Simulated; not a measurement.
Ni3Se4, single point

Ni3Se4 is taken as an experimental structure (space group C2/m), 7 atoms in the cell. Sizeable forces remain on the atoms, so the positions aren't those of the computed minimum. Source: COD entry 9009245; it may be a high-temperature, high-pressure or metastable form.

These are results of DFT, PBE+U, PAW, plane waves, scalar-relativistic, not measurements.

Input file:

```yaml
crystal:
  lattice:
    - [6.07053905, -1.8165, 0.0]
    - [6.07053905, 1.8165, 0.0]
    - [-3.15125616, 0.0, 5.32782175]
  atoms:
    - { symbol: Ni, position: [0.0, 0.0, 0.0], spin: 2.0 }
    - { symbol: Ni, position: [0.25, 0.25, 0.25], spin: -2.0 }
    - { symbol: Ni, position: [0.75, 0.75, 0.75], spin: -2.0 }
    - { symbol: Se, position: [0.125, 0.125, 0.79167] }
    - { symbol: Se, position: [0.875, 0.875, 0.20833] }
    - { symbol: Se, position: [0.625, 0.625, 0.29167] }
    - { symbol: Se, position: [0.375, 0.375, 0.70833] }
magnetization:
  spin_polarized: true
hamiltonian:
  xc: pbe
  pseudopotentials: { kind: paw }
  hubbard: { sites: [{ species: Ni, l: d, u_eff: 6.2 }] }
basis:
  ecutwfc: 420
kpoints:
  mp_grid: { grid: [6, 6, 4] }
scf:
  occupations: { method: fermi_dirac, width: 0.05 }
  lower_state_search: standard
output:
  forces: true
  stress: true
```

Output (shortened):

```
Ni: projections on atomic orbitals take those of the free atom [Ne] 3s2 3p6 3d8 4s2, of charge +0.00 (hamiltonian.pseudopotentials.projection_atoms); the dataset's partial waves leave at most 1.6e-6 of an orbital's norm unspanned inside its sphere
Se: projections on atomic orbitals take those of the free atom [Ar] 3d10 4s2 4p4, of charge +0.00 (hamiltonian.pseudopotentials.projection_atoms); the dataset's partial waves leave at most 2.3e-6 of an orbital's norm unspanned inside its sphere
the run goes by scf.lower_state_search standard: where its kind and settings allow, a search for a lower-energy state can add stability tests and further SCF calculations, which can take several times, in some runs tens of times, as long as the SCF (see the manual's entry of the key); [...]
Pseudopotentials: kind: paw
Pseudopotential: Ni, paw, valence charge 18, recommended cutoff 420 eV (normal), Ni.paw
Pseudopotential: Se, paw, valence charge 16, recommended cutoff 420 eV (normal), Se.paw
Functional definition: PBE
Crystal: 7 atoms, lattice volume = 117.501 Å³
Basis set: ecut = 420 eV, 2301 PW (Γ), exchange–correlation on 90×90×90 points (8 copies of the dense FFT grid, shifted against one another)
Bands: 75, of which v1, the nominal top of the filled ones, is band 59 counted from 1 (58 counted from 0)
Symmetry: 4 space group operations
Space group: C2/m (ITA 12), of the structure as read, at distance tolerance 4.9e-5 Å
Magnetic group: BNS 12.58 (UNI 65), of the structure as read, at distance tolerance 4.9e-5 Å
k-points: 47 of 144
Non-local potential: Ni, projectors of the file, l = 0: 3, l = 1: 2, l = 2: 3, l = 3: 1
Non-local potential: Se, projectors of the file, l = 0: 2, l = 1: 2, l = 2: 3, l = 3: 1
Initial density: superposition of atomic densities (chi_scale 0.1, normalization cell)
Starting moments: Σ|m| = 6 μB on 3 of 7 sites
Initial wavefunctions: pseudopotential atomic-orbital guess
Functional: x = pbe(κ = 0.804, μ = 0.2195149727645171), c = pbe(β = 0.06672455060314922)
SCF iter   1: F=—  HF=-39389.307020 eV  |F-HF|=—  |Δ(HF+E_count)|=         —  Δρ=1.61e-1 (↑1.61e-1 ↓1.19e-1)  dr2=3.80e1  dr2_m=1.21e1  M=-0.498 μB ∫|m|=1.618 μB  β_m=0.30  ethr=3.10e-3  ⟨swp⟩=5.7  Hψ=24452  notcnv=0  defer=16
preconditioner: auto → Kerker (q_TF=auto, 2.730 Å⁻¹)  [metal: Δε(μ)=0.014 eV  Ē_g=11.952 eV  σ=0.050 eV  W_gap=0.07  n_scr=38 (ndim 8)  ℏωp=25.2 eV  f_vac=0.014  D(μ)=3.61/eV (n_scr^D=28)]
spin=Collinear: Kerker preconditioning applied to the charge; magnetization (m = ρ↑ − ρ↓) channel mixes plain (no charge-response kernel on spin).
SCF iter   2: F=—  HF=-39387.888959 eV  |F-HF|=—  |Δ(HF+E_count)|=    1.42e0  Δρ=5.13e-2 (↑4.87e-2 ↓5.13e-2)  dr2=1.70e0  dr2_m=2.27e0  M=-0.678 μB ∫|m|=2.778 μB  β_m=0.30  ethr=3.10e-3  ⟨swp⟩=3.1  Hψ=15256  notcnv=0  defer=702
SCF iter   3: F=—  HF=-39388.488027 eV  |F-HF|=—  |Δ(HF+E_count)|=   5.99e-1  Δρ=4.63e-2 (↑4.63e-2 ↓4.16e-2)  dr2=2.50e0  dr2_m=1.76e0  M=-0.639 μB ∫|m|=2.495 μB  β_m=0.30  ethr=1.44e-3  ⟨swp⟩=2.8  Hψ=11001  notcnv=0  defer=707
SCF iter   4: F=—  HF=-39388.954811 eV  |F-HF|=—  |Δ(HF+E_count)|=   4.67e-1  Δρ=4.57e-2 (↑3.24e-2 ↓4.57e-2)  dr2=5.37e0  dr2_m=2.05e-1  M=-0.565 μB ∫|m|=3.447 μB  β_m=0.30  ethr=1.44e-3  ⟨swp⟩=3.2  Hψ=10362  notcnv=0  defer=705
SCF iter   5: F=—  HF=-39389.169587 eV  |F-HF|=—  |Δ(HF+E_count)|=   2.15e-1  Δρ=2.78e-2 (↑2.30e-2 ↓2.78e-2)  dr2=2.11e0  dr2_m=1.10e-1  M=-0.533 μB ∫|m|=3.495 μB  β_m=0.30  ethr=1.44e-3  ⟨swp⟩=2.2  Hψ=8957  notcnv=0  defer=743
Mixer restart at iter 5: flushing history
spin-set hold released at iteration 5 (site moments contracting): the magnetisation degrees of freedom join the quasi-Newton model from the next iteration; the mixer history was flushed
SCF iter   6: F=—  HF=-39389.359271 eV  |F-HF|=—  |Δ(HF+E_count)|=   1.90e-1  Δρ=1.16e-2 (↑1.01e-2 ↓1.16e-2)  dr2=2.81e-1  dr2_m=6.84e-2  M=-0.532 μB ∫|m|=3.449 μB  β_m=0.43  ethr=1.44e-3  ⟨swp⟩=2.8  Hψ=8785  notcnv=0  defer=745
[... 5 iterations left out ...]
SCF iter  12: F=—  HF=-39389.709623 eV  |F-HF|=—  |Δ(HF+E_count)|=   3.05e-3  Δρ=1.21e-3 (↑9.64e-4 ↓1.21e-3)  dr2=3.27e-3  dr2_m=3.00e-4  M=-0.495 μB ∫|m|=4.146 μB  β_m=0.94  ethr=2.67e-6  ⟨swp⟩=2.0  Hψ=11591  notcnv=0  defer=773
SCF iter  13: F=—  HF=-39389.710508 eV  |F-HF|=—  |Δ(HF+E_count)|=   8.85e-4  Δρ=5.28e-4 (↑5.12e-4 ↓5.28e-4)  dr2=4.20e-4  dr2_m=1.46e-4  M=-0.502 μB ∫|m|=4.127 μB  β_m=0.86  ethr=2.67e-6  ⟨swp⟩=2.0  Hψ=11566  notcnv=0  defer=773
SCF iter  14: F=—  HF=-39389.710781 eV  |F-HF|=—  |Δ(HF+E_count)|=   2.73e-4  Δρ=8.74e-4 (↑8.74e-4 ↓2.95e-4)  dr2=1.08e-3  dr2_m=1.29e-4  M=-0.504 μB ∫|m|=4.111 μB  β_m=0.93  ethr=3.56e-7  ⟨swp⟩=2.0  Hψ=11476  notcnv=0  defer=773
SCF iter  15: F=—  HF=-39389.710833 eV  |F-HF|=—  |Δ(HF+E_count)|=   5.17e-5  Δρ=2.92e-4 (↑2.92e-4 ↓2.63e-4)  dr2=2.38e-4  dr2_m=1.99e-5  M=-0.505 μB ∫|m|=4.104 μB  β_m=0.96  ethr=3.56e-7  ⟨swp⟩=2.0  Hψ=10234  notcnv=0  defer=773
SCF iter  16: F=—  HF=-39389.710823 eV  |F-HF|=—  |Δ(HF+E_count)|=   9.39e-6  Δρ=5.67e-5 (↑3.09e-5 ↓5.67e-5)  dr2=8.35e-6  dr2_m=9.18e-7  M=-0.505 μB ∫|m|=4.100 μB  β_m=0.98  ethr=2.02e-7  ⟨swp⟩=2.0  Hψ=8095  notcnv=0  defer=768
SCF iter  17: F=—  HF=-39389.710827 eV  |F-HF|=—  |Δ(HF+E_count)|=   3.93e-6  Δρ=6.00e-5 (↑6.00e-5 ↓3.70e-5)  dr2=8.40e-6  dr2_m=5.91e-7  M=-0.505 μB ∫|m|=4.102 μB  β_m=0.91  ethr=7.08e-9  ⟨swp⟩=2.0  Hψ=11754  notcnv=0  defer=768
SCF iter  18: F=—  HF=-39389.710827 eV  |F-HF|=—  |Δ(HF+E_count)|=   4.46e-7  Δρ=1.53e-5 (↑1.07e-5 ↓1.53e-5)  dr2=5.29e-7  dr2_m=5.22e-8  M=-0.505 μB ∫|m|=4.102 μB  β_m=0.86  ethr=7.08e-9  ⟨swp⟩=2.0  Hψ=9763  notcnv=0  defer=768
iter 19 did not close the SCF: its close was put off for a magnetic moment that had not settled (scf_convergence_deferred on its scf_iter line)
SCF iter  19: F=-39389.710827 eV  HF=-39389.710827 eV  |F-HF|=2.97e-8  |Δ(HF+E_count)|=   5.42e-9  Δρ=9.97e-6 (↑2.76e-6 ↓9.97e-6)  dr2=9.20e-8  dr2_m=2.81e-8  M=-0.505 μB ∫|m|=4.102 μB  β_m=0.93  ethr=8.47e-11  ⟨swp⟩=3.1  Hψ=27914  notcnv=0
iter 20 met the thresholds in force, and the SCF goes on: an eigenvalue changes by 1.39 meV, over its tolerance of 0.50 meV (output.eigenvalues, Limitations)
SCF iter  20: F=-39389.710827 eV  HF=-39389.710827 eV  |F-HF|=5.68e-8  |Δ(HF+E_count)|=   1.17e-7  Δρ=6.35e-6 (↑6.35e-6 ↓5.44e-6)  dr2=9.24e-8  dr2_m=1.38e-8  M=-0.505 μB ∫|m|=4.102 μB  β_m=0.97  ethr=7.79e-11  ⟨swp⟩=2.5  Hψ=23689  notcnv=0
SCF iter  21: F=-39389.710827 eV  HF=-39389.710827 eV  |F-HF|=1.39e-8  |Δ(HF+E_count)|=   4.82e-8  Δρ=3.42e-6 (↑3.42e-6 ↓2.19e-6)  dr2=1.87e-8  dr2_m=1.77e-9  M=-0.505 μB ∫|m|=4.102 μB  ethr=7.79e-11  ⟨swp⟩=2.2  Hψ=22948  notcnv=0
SCF 1 converged in 21 iterations: F = -39389.710827 eV  dr2 = 1.87e-8
  greatest PAW one-centre occupation: 1.002 electrons in one spin orbital (limit 2), on the Ni atom at site 0 (counted from 0), in its partial waves of l = 1
Symmetry: 1 space group operations
k-points: 76 of 144 (time reversal used)
SCF iter   1: F=—  HF=-39389.254606 eV  |F-HF|=—  |Δ(HF+E_count)|=         —  Δρ=1.64e-1 (↑1.64e-1 ↓1.21e-1)  dr2=3.76e1  dr2_m=1.31e1  M=-0.487 μB ∫|m|=1.648 μB  β_m=0.30  ethr=3.10e-3  ⟨swp⟩=5.7  Hψ=39603  notcnv=0  defer=17
preconditioner: auto → Kerker (q_TF=auto, 2.730 Å⁻¹)  [metal: Δε(μ)=0.012 eV  Ē_g=11.953 eV  σ=0.050 eV  W_gap=0.06  n_scr=38 (ndim 8)  ℏωp=25.2 eV  f_vac=0.014  D(μ)=3.65/eV (n_scr^D=32)]
spin=Collinear: Kerker preconditioning applied to the charge; magnetization (m = ρ↑ − ρ↓) channel mixes plain (no charge-response kernel on spin).
SCF iter   2: F=—  HF=-39387.884909 eV  |F-HF|=—  |Δ(HF+E_count)|=    1.37e0  Δρ=5.40e-2 (↑5.14e-2 ↓5.40e-2)  dr2=1.66e0  dr2_m=2.57e0  M=-0.670 μB ∫|m|=2.847 μB  β_m=0.34  ethr=3.10e-3  ⟨swp⟩=3.1  Hψ=24648  notcnv=0  defer=1132
SCF iter   3: F=—  HF=-39388.803879 eV  |F-HF|=—  |Δ(HF+E_count)|=   9.19e-1  Δρ=5.07e-2 (↑5.07e-2 ↓4.34e-2)  dr2=3.59e0  dr2_m=1.83e0  M=-0.623 μB ∫|m|=2.424 μB  β_m=0.45  ethr=1.40e-3  ⟨swp⟩=3.0  Hψ=22812  notcnv=0  defer=1149
SCF iter   4: F=—  HF=-39389.343907 eV  |F-HF|=—  |Δ(HF+E_count)|=   5.40e-1  Δρ=2.28e-2 (↑2.15e-2 ↓2.28e-2)  dr2=1.07e0  dr2_m=1.24e-1  M=-0.571 μB ∫|m|=2.935 μB  β_m=0.73  ethr=1.40e-3  ⟨swp⟩=2.8  Hψ=16352  notcnv=0  defer=1136
SCF iter   5: F=—  HF=-39389.631874 eV  |F-HF|=—  |Δ(HF+E_count)|=   2.88e-1  Δρ=3.52e-2 (↑3.52e-2 ↓1.55e-2)  dr2=1.75e0  dr2_m=2.29e-1  M=-0.492 μB ∫|m|=3.367 μB  β_m=0.82  ethr=9.03e-4  ⟨swp⟩=2.5  Hψ=16568  notcnv=0  defer=1163
SCF iter   6: F=—  HF=-39389.715126 eV  |F-HF|=—  |Δ(HF+E_count)|=   8.33e-2  Δρ=2.94e-2 (↑7.34e-3 ↓2.94e-2)  dr2=1.04e0  dr2_m=1.83e-1  M=-0.498 μB ∫|m|=3.586 μB  β_m=0.71  ethr=9.03e-4  ⟨swp⟩=3.0  Hψ=15913  notcnv=0  defer=1167
SCF iter   7: F=—  HF=-39389.651951 eV  |F-HF|=—  |Δ(HF+E_count)|=   6.32e-2  Δρ=9.50e-3 (↑3.75e-3 ↓9.50e-3)  dr2=5.06e-2  dr2_m=4.36e-2  M=-0.480 μB ∫|m|=3.712 μB  β_m=0.59  ethr=8.80e-4  ⟨swp⟩=2.5  Hψ=16845  notcnv=0  defer=1187
SCF iter   8: F=—  HF=-39389.696760 eV  |F-HF|=—  |Δ(HF+E_count)|=         —  Δρ=3.52e-3 (↑1.71e-3 ↓3.52e-3)  dr2=7.75e-3  dr2_m=5.44e-3  M=-0.485 μB ∫|m|=4.002 μB  β_m=0.85  ethr=4.29e-5  ⟨swp⟩=2.0  Hψ=18302  notcnv=0  defer=1210
[... 8 iterations left out ...]
SCF iter  17: F=—  HF=-39389.710827 eV  |F-HF|=—  |Δ(HF+E_count)|=   2.36e-5  Δρ=2.27e-4 (↑2.04e-4 ↓2.27e-4)  dr2=1.24e-4  dr2_m=1.67e-5  M=-0.506 μB ∫|m|=4.097 μB  β_m=0.83  ethr=2.85e-7  ⟨swp⟩=2.0  Hψ=18081  notcnv=0  defer=1285
SCF iter  18: F=—  HF=-39389.710852 eV  |F-HF|=—  |Δ(HF+E_count)|=   2.53e-5  Δρ=2.97e-4 (↑2.97e-4 ↓2.68e-4)  dr2=2.43e-4  dr2_m=1.01e-5  M=-0.505 μB ∫|m|=4.097 μB  β_m=0.60  ethr=1.05e-7  ⟨swp⟩=2.0  Hψ=19101  notcnv=0  defer=1285
SCF iter  19: F=—  HF=-39389.710825 eV  |F-HF|=—  |Δ(HF+E_count)|=   2.68e-5  Δρ=9.52e-5 (↑6.40e-5 ↓9.52e-5)  dr2=1.66e-5  dr2_m=3.92e-6  M=-0.505 μB ∫|m|=4.099 μB  β_m=0.71  ethr=1.05e-7  ⟨swp⟩=2.0  Hψ=18207  notcnv=0  defer=1285
SCF iter  20: F=—  HF=-39389.710826 eV  |F-HF|=—  |Δ(HF+E_count)|=   8.40e-7  Δρ=4.83e-5 (↑4.83e-5 ↓1.71e-5)  dr2=3.51e-6  dr2_m=4.55e-7  M=-0.505 μB ∫|m|=4.101 μB  β_m=0.85  ethr=1.41e-8  ⟨swp⟩=2.0  Hψ=13616  notcnv=0  defer=1285
SCF iter  21: F=—  HF=-39389.710827 eV  |F-HF|=—  |Δ(HF+E_count)|=   8.14e-7  Δρ=2.42e-5 (↑2.39e-5 ↓2.42e-5)  dr2=2.13e-6  dr2_m=1.46e-7  M=-0.505 μB ∫|m|=4.102 μB  β_m=0.91  ethr=2.98e-9  ⟨swp⟩=2.0  Hψ=13611  notcnv=0  defer=1285
SCF iter  22: F=—  HF=-39389.710827 eV  |F-HF|=—  |Δ(HF+E_count)|=   1.33e-7  Δρ=6.48e-6 (↑2.83e-6 ↓6.48e-6)  dr2=1.45e-7  dr2_m=6.44e-9  M=-0.505 μB ∫|m|=4.102 μB  β_m=0.83  ethr=1.80e-9  ⟨swp⟩=2.0  Hψ=15491  notcnv=0  defer=1285
SCF iter  23: F=—  HF=-39389.710827 eV  |F-HF|=—  |Δ(HF+E_count)|=   5.35e-8  Δρ=1.24e-5 (↑1.24e-5 ↓1.20e-5)  dr2=4.41e-7  dr2_m=1.99e-8  M=-0.505 μB ∫|m|=4.102 μB  β_m=0.83  ethr=8.47e-11  ⟨swp⟩=5.0  Hψ=40181  notcnv=0
iter 24 met the thresholds in force, and the SCF goes on: an eigenvalue changes by 1.14 meV, over its tolerance of 0.50 meV (output.eigenvalues, Limitations)
SCF iter  24: F=-39389.710827 eV  HF=-39389.710827 eV  |F-HF|=4.94e-8  |Δ(HF+E_count)|=   4.41e-8  Δρ=4.50e-6 (↑3.59e-6 ↓4.50e-6)  dr2=6.51e-8  dr2_m=2.40e-9  M=-0.505 μB ∫|m|=4.102 μB  β_m=0.85  ethr=8.47e-11  ⟨swp⟩=3.0  Hψ=40806  notcnv=0
SCF iter  25: F=-39389.710827 eV  HF=-39389.710827 eV  |F-HF|=1.78e-8  |Δ(HF+E_count)|=   1.51e-8  Δρ=3.05e-6 (↑2.01e-6 ↓3.05e-6)  dr2=2.09e-8  dr2_m=1.72e-9  M=-0.505 μB ∫|m|=4.102 μB  ethr=5.52e-11  ⟨swp⟩=2.5  Hψ=37703  notcnv=0
SCF 2 converged in 25 iterations: F = -39389.710827 eV  dr2 = 2.09e-8
an SCF from ferrimagnetic starting moments (2.00, -2.00, -2.00, 0.00, 0.00, 0.00, 0.00 Bohr magnetons, atom by atom) closed no lower than the state that the run had reached (-0.00 meV in free energy), which stands
the last iteration of the SCF fills more bands at one k-point than at another: 58 at σ=↑ k=0 and 59 at σ=↑ k=4; 56 at σ=↓ k=14 and 61 at σ=↓ k=42 (a band counts as filled where it holds over half of its capacity, the bands of one level by their mean; [...]
SCF converged after 21 iterations
an eigenvalue changed by more than its tolerance at an iteration that met the thresholds in force, so the SCF went on 1 time: the last check found none over its tolerance
Magnetization: -0.5049 μB (58.7475 up, 59.2525 down)
Absolute magnetization: 4.0846 μB (∫|ρ↑−ρ↓|, with the PAW one-centre terms)
Spin contamination: 1.8767 ħ² per cell (⟨S²⟩ above its minimum at these occupations)
Per-site moments (μB) at R_I (Å): [(1.1000, 1.0069), (-1.0718, 1.0077), (-1.0718, 1.0077), (0.1423, 1.0069), (0.1423, 1.0069), (0.0395, 1.0077), (0.0395, 1.0077)]
Free energy (F): -39389.710827 eV
Harris-Foulkes:  -39389.710827 eV  (|F-HF|=1.39e-8)
Internal energy: -39389.687067 eV  (E = F + TS)
E sigma→0 (E₀):  -39389.698947 eV
Entropy (-TS):   -0.023760 eV (-3.394 meV/atom)
Fermi energy:    12.497178 eV
--- Per-component energies (eV) ---
  E_band       = -2489.166735
  E_kinetic    = 1323.405512
  E_local      = -21803.496110  (includes V_loc(G=0)·N_el)
  E_nonlocal   = -450.292635
  E_hartree    = 9979.098796
  E_xc         = -670.199833
  E_vxc        = -719.608900  (∫ρ·V_xc dr)
  E_hubbard    = 5.889018  (on-site DFT+U / exact-exchange correction)
  E_vhub       = -69.148686  (the Hubbard potential's part of the band-sum identity)
  E_paw        = -12551.278570  (= ΣΔE_a)
  E_vpaw       = -728.204593  (= ΣTr[D̂ρ^β])
  E_aug_tail   = -0.000808  (compensation charges beyond the density's cutoff)
  E_ewald      = -15222.812436
  E_smearing   = -0.023760  (= −TS)
  E_closure    = -0.000000  (closes the sum)
  Σ components = -39389.710827   (vs F -39389.710827, Δ=0.00e0)
--- Forces (eV/Å), atoms counted from 1 ---
  atom   1  Ni     0.00000000     0.00000000    -0.00000000
  atom   2  Ni     0.83636648     0.00000000    -0.03822599
  atom   3  Ni    -0.83636648    -0.00000000     0.03822599
  atom   4  Se     0.23318922    -0.00000000    -0.62756334
  atom   5  Se    -0.23318922     0.00000000     0.62756334
  atom   6  Se    -0.14608216    -0.00000000     0.52481930
  atom   7  Se     0.14608216     0.00000000    -0.52481930
  max |Σ_I F_I| component: 1.11e-16 eV/Å
--- Stress (GPa, compression-positive) ---
        8.114351      -0.000000      -0.462838
       -0.000000       8.304780       0.000000
       -0.462899       0.000000       8.765314
  P = ⅓ Tr σ = 8.3948 GPa (83.948 kbar)
```

Among 16 converged runs of this cell from various starts and settings, this end is the lowest found.

A static U favours moments and orbital order; the result depends on U and need not be the measured state. The mesh is too coarse to rank close states of a metal with certainty: differences of some tens of meV/atom may change, at times in sign.

The run took 2.1 min on 2 threads of Intel(R) Xeon(R) 6975P-C (shared host), peak memory 1.4 GiB.
